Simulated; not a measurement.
**SnO2: energy along a strain**

SnO2, P4_2/mnm, a = 4.723 Å, c = 3.190 Å. The program: LDA, PAW, 420 eV, Γ-centred 6×6×8 mesh on 6 atoms, Gaussian smearing 0.05 eV; no spin polarisation. Cell vectors (Å): 4.721 0.000 0.000; 0.000 4.724 0.000; 0.000 0.000 3.190. The cell is strained by x per cent times the pattern (0 0 0 0 0 1) in the order xx yy zz yz xz xy (engineering shears), with fractional coordinates held. y is the free energy over the start, V0 = 11.859 Å³/atom. Symmetry makes y even in x. Points with a strain past 8.5 % were computed too (2) and aren't used here.

```tsv
x (%)	y (meV/atom)
-5.00	19.24
0.00	0.00
1.25	1.17
2.50	4.80
3.75	10.78
6.25	30.14
7.50	?
```

Question: Fit y = c2 x² + c4 x⁴ to the other rows, get the stiffness along the pattern, and predict the missing energy.

Answer: Least squares on the rows shown. y = 0.76500 x² + 0.00017006 x⁴. The clamped-ion stiffness p·C·p = 2 × 7.650 eV × 160.2 / 11.859 Å³ = 207 GPa, which is C66 in these axes. At x = 7.50 the fit asked for gives 43.57 meV/atom. The run gave 43.51 meV/atom, so the fit is 0.06 meV/atom too high, a small miss on the scale of the series.

Cost: 9 runs of about 3.5 core-minutes in all, on Intel Xeon Processor @ 2.50GHz (Skylake/Cascade Lake) (shared hosts).